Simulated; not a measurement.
**Fitting the LDA energy curve of DyBi**

```cif
data_structure
_symmetry_space_group_name_H-M 'Fm-3m'
_symmetry_Int_Tables_number 225
_cell_length_a 6.3094
_cell_length_b 6.3094
_cell_length_c 6.3094
_cell_angle_alpha 90.000
_cell_angle_beta 90.000
_cell_angle_gamma 90.000
_cell_volume 251.17
loop_
_atom_site_label
_atom_site_type_symbol
_atom_site_symmetry_multiplicity
_atom_site_Wyckoff_symbol
_atom_site_fract_x
_atom_site_fract_y
_atom_site_fract_z
_atom_site_occupancy
Bi1 Bi 4 a 0.00000 0.00000 0.00000 1
Dy1 Dy 4 b 0.50000 0.00000 0.00000 1
```

The cell is a database's computed one, not the measured one.

The cell was scaled at fixed shape and fractions and run with an electronic-structure code, all-electron LAPW, scalar-relativistic; LDA, k mesh 7 × 7 × 7 on the cell of 2 atoms, fermi-dirac occupations of 0.05 eV, collinear spin, ferromagnetic start, no spin-orbit coupling. Energies are those that the program minimises, any entropy of the smearing included. For a metal such a mesh isn't converged to the digits shown. The magnetic state is the one that the start led to, which needn't be the lowest. Plain semilocal runs treat an open f shell poorly.

```csv
V (Å³/atom),energy over the lowest row (meV/atom)
29.5125,0.34
30.1404,0.00
30.7683,3.94
31.3962,11.71
32.0242,22.95
32.6521,?
33.2800,54.34
```

Question: Fit the third-order Birch-Murnaghan form, give V0, B0 and B′, and predict the energy left open.

Answer: With y = (V0/V)^(2/3), E = E0 + (9 V0 B0/16) [(y - 1)³ B′ + (y - 1)² (6 - 4y)]. Least squares through the rows shown give V0 = 29.8715 Å³/atom, E0 = -0.41 meV, B0 = 54.44 GPa (1 eV/Å³ = 160.218 GPa) and B′ = 4.21, with a largest miss of 0.01 meV. At V = 32.6521 the form with these constants gives 37.26 meV; the run gave 37.26 meV an atom.

Cost: the LDA equation of state behind this (2 atoms in its input) needed 8.5 min on 2 threads of Arm Neoverse V2. The host was shared, so the time is rough. The program was a development build.
